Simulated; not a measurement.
ZrH2: what changed settings do

All trials start from this input:

```yaml
crystal:
  lattice:
    - [0.0, 2.409225, 2.409225]
    - [2.409225, 0.0, 2.409225]
    - [2.409225, 2.409225, 0.0]
  atoms:
    - { symbol: Zr, position: [0.0, 0.0, 0.0] }
    - { symbol: H, position: [0.75, 0.75, 0.75] }
    - { symbol: H, position: [0.25, 0.25, 0.25] }
basis:
  ecutwfc: 420
kpoints:
  mp_grid: { grid: [8, 8, 8] }
hamiltonian:
  xc: pbe
scf:
  occupations: { method: gaussian, width: 0.1 }
output:
  forces: true
  stress: true
  eigenvalues: true
```

Command:

```bash
dft run input.yaml --threads 1 --pin off --max-ram 1331MiB --backend cpu --events-out ev --progress --plain --runs-dir out
```

The run converges in 6 SCF iterations on 29 irreducible k-points: pressure -0.86 GPa, no gap.

These settings were drawn at random to show what each does; none of the numbers is a converged property of the crystal. Each trial's input is given as a difference from the reference's; energies are extrapolated to zero smearing where there is one, and pressure is positive in compression.

Trial 1:

```diff
 basis:
-  ecutwfc: 420
+  ecutwfc: 0
 kpoints:
+  band_path: { path: [[0, 0, 0], [0.5, 0, 0], [0.5, 0.5, 0.5]], npoints: 8 }
 scf:
-  occupations: { method: gaussian, width: 0.1 }
+  occupations: { method: cold, width: "0.02 Ry" }
+  convergence: { dr2_threshold: "1e-13 eV" }
+  max_iter: 84
```

What happens?

The program refuses the input:

```text
Error: invalid value for `basis.ecutwfc`: must be finite and > 0; got 0 eV
```

Next try, with these keys changed back:

```diff
 basis:
-  ecutwfc: 0
+  ecutwfc: 420
```

The run converges in 9 SCF iterations on 29 irreducible k-points: energy 0.68 meV per atom below the reference, pressure -0.88 GPa, no gap.

Trial 2:

```diff
 hamiltonian:
-  xc: pbe
+  xc: blyp
+  hubbard: { sites: [{ species: Zr, l: d, u_eff: 1.9 }] }
 scf:
-  occupations: { method: gaussian, width: 0.1 }
+  occupations: { method: tetrahedron }
+  max_iter: 80
+  convergence: { dr2_threshold: "1e-7 eV" }
```

How does this run end?

The run converges in 7 SCF iterations on 29 irreducible k-points: pressure 5.12 GPa, no gap. It warns that the printed bands weren't solved further after the SCF; that the count of filled bands differs between k-points; that the SCF threshold is loose for the stress; that forces and stress under tetrahedra may miss the energy's slope. Under a U the state reached may not be the lowest.

Trial 3 (volume scaled):

```diff
 crystal:
   lattice:
-    - [0.0, 2.409225, 2.409225]
-    - [2.409225, 0.0, 2.409225]
-    - [2.409225, 2.409225, 0.0]
+    - [0.0, 2.181115494, 2.181115494]
+    - [2.181115494, 0.0, 2.181115494]
+    - [2.181115494, 2.181115494, 0.0]
 basis:
-  ecutwfc: 420
+  ecutwfc: 280
```

What happens?

The run converges in 6 SCF iterations on 29 irreducible k-points: energy 445 meV per atom above the reference, pressure 68.99 GPa, no gap. It warns that the cutoff lies under the recommended one, 420 eV for these potentials.

Trial 4:

```diff
 hamiltonian:
-  xc: pbe
+  xc: rpbe
 scf:
+  max_iter: 30
+  convergence: { dr2_threshold: "1e-8 eV" }
```

What does the program give?

The run converges in 6 SCF iterations on 29 irreducible k-points: pressure 1.30 GPa, no gap. It warns that the SCF threshold is loose for the stress.

Trial 5:

```diff
 hamiltonian:
-  xc: pbe
+  xc: lda
```

How does this run end?

The run converges in 6 SCF iterations on 29 irreducible k-points: pressure -7.00 GPa, no gap.

Trial 6:

```diff
 basis:
-  ecutwfc: 420
+  ecutwfc: 640
 scf:
-  occupations: { method: gaussian, width: 0.1 }
+  occupations: { method: cold, width: 0.018 }
+magnetization:
+  spin_polarized: true
```

What happens?

The run converges in 10 SCF iterations on 29 irreducible k-points: energy 1.38 meV per atom below the reference, pressure -0.87 GPa, no gap, cell moment 0.00 μB. It warns that no starting moments were given; that the state wasn't tested for a lower one.

Trial 7:

```diff
 kpoints:
-  mp_grid: { grid: [8, 8, 8] }
+  mp_grid: { kspacing: 0.55 }
+magnetization:
+  spin_polarized: true
+  initial_magnetization: 1.0
+  spin_locking: { lock_magnetization: hard }
```

What does the program give?

The run converges in 8 SCF iterations on 10 irreducible k-points: energy 127 meV per atom above the reference, pressure 2.97 GPa, no gap, cell moment 1.00 μB. It warns that the SCF threshold is loose for the stress.

Trial 8 (origin moved):

```diff
 crystal:
   atoms:
-    - { symbol: Zr, position: [0.0, 0.0, 0.0] }
-    - { symbol: H, position: [0.75, 0.75, 0.75] }
-    - { symbol: H, position: [0.25, 0.25, 0.25] }
+    - { symbol: Zr, position: [0.148, 0.952, 0.445] }
+    - { symbol: H, position: [0.898, 1.702, 1.195] }
+    - { symbol: H, position: [0.398, 1.202, 0.695] }
 kpoints:
-  mp_grid: { grid: [8, 8, 8] }
+  mp_grid: { grid: [2, 2, 2], shift: [0.25, 0.25, 0.25] }
 hamiltonian:
+  hubbard: { sites: [{ species: Zr, l: d, u_eff: 0.65 }] }
 scf:
+  algorithm: direct_min
+  max_iter: 89
+relax:
+  adjacent_minimum: "off"
+  f_tol: 0.01
+  max_steps: 5
```

What happens?

The relaxation ends after 5 steps and 22 SCF iterations, 6.98 meV per atom in free energy under its start, at 9.32 Å³/atom: pressure 2.97 GPa, largest force 0.007 eV/Å, no gap. It warns that the count of filled bands differs between k-points; that the SCF threshold is loose for the stress; that the mesh lowers the symmetry.

Trial 9:

```diff
 crystal:
   atoms:
-    - { symbol: Zr, position: [0.0, 0.0, 0.0] }
+    - { symbol: Zr, position: [0.0, 0.0, 0.0], spin: -0.1 }
 hamiltonian:
+  hubbard:
+    sites: [{ species: Zr, l: d, u_eff: 1.0 }]
+    projectors: ortho-atomic
 scf:
+  lower_state_search: "off"
 output:
+  populations: true
+magnetization:
+  spin_polarized: true
```

What does the program give?

The run converges in 15 SCF iterations on 29 irreducible k-points: pressure -0.08 GPa, no gap, cell moment 0.00 μB. It warns that the count of filled bands differs between k-points; that the starting moments were lost.

Wall times with 3 atoms in the input, where recorded: LDA single point, 1.7 s; RPBE single point, 1.8 s; PBE single point (5 runs), 1.7 to 5 s each; BLYP+U single point, 4.1 s; PBE+U single point, 6.8 s; PBE+U relaxation, 7.1 s. They ran on one thread (processor not recorded). This isn't a like-for-like benchmark. The program was a development build.
